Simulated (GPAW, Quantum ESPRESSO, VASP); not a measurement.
One calculation of HfMoC2, 3 ways

```
Hf Mo C
1.0
     3.19142    0.00000    0.00000
     0.00000    3.19142    0.00000
     0.00000    0.00000    4.48516
Hf Mo C
1 1 2
Direct
  0.99128 0.00120 0.99060
  0.50708 0.49844 0.50548
  0.49023 0.47725 0.01013
  0.01134 0.99367 0.49604
```

The cell comes from a database or a generator and needn't be the stable form of this composition.

Atoms were shifted at random by some hundredths of an Å from the given cell, which wasn't relaxed again for these runs.

Alike in all runs: task single point; functional PBE; k mesh 8 × 8 × 6; occupations fermi-dirac, width 0.05 eV; no spin polarisation; no spin-orbit coupling. Pressure is positive in compression and, in plane waves, holds the error of the finite cutoff.

```tsv
program and potentials	plane-wave cutoff (eV)	notes	band gap (eV)	pressure (GPa)	largest force (eV/Å)
GPAW, GPAW PAW data sets (gpaw-data 1.2.1)	800	8.5 valence electrons an atom on average	no gap	0.25	1.317
VASP, PBE PAW files C, Hf_pv, Mo_sv, 520 eV	520	8 valence electrons an atom on average	no gap	-0.73	1.284
Quantum ESPRESSO, SSSP 1.3 efficiency PBE	816	8.5 valence electrons an atom on average	no gap	-0.34	1.285
```

Force on atom 1 (Hf), eV/Å:

```tsv
program and potentials	x	y	z
GPAW, GPAW PAW data sets (gpaw-data 1.2.1)	0.275	-0.865	0.955
VASP, PBE PAW files C, Hf_pv, Mo_sv, 520 eV	0.280	-0.823	0.945
Quantum ESPRESSO, SSSP 1.3 efficiency PBE	0.281	-0.820	0.948
```

None finds a gap. The pressure spans -0.73 (VASP, PBE PAW files C, Hf_pv, Mo_sv, 520 eV) to 0.25 GPa (GPAW, GPAW PAW data sets (gpaw-data 1.2.1)).

The functional is the same throughout but for its coding, so the spread measures potentials, basis and numerics; runs on potential files found faulty are left out.

Wall times with 4 atoms in the input: PBE single point in Quantum ESPRESSO, 3.3 min on one thread of Intel Xeon Platinum 8259CL (Skylake/Cascade Lake). The hosts were shared with other jobs. Quantum ESPRESSO was version 7.5.
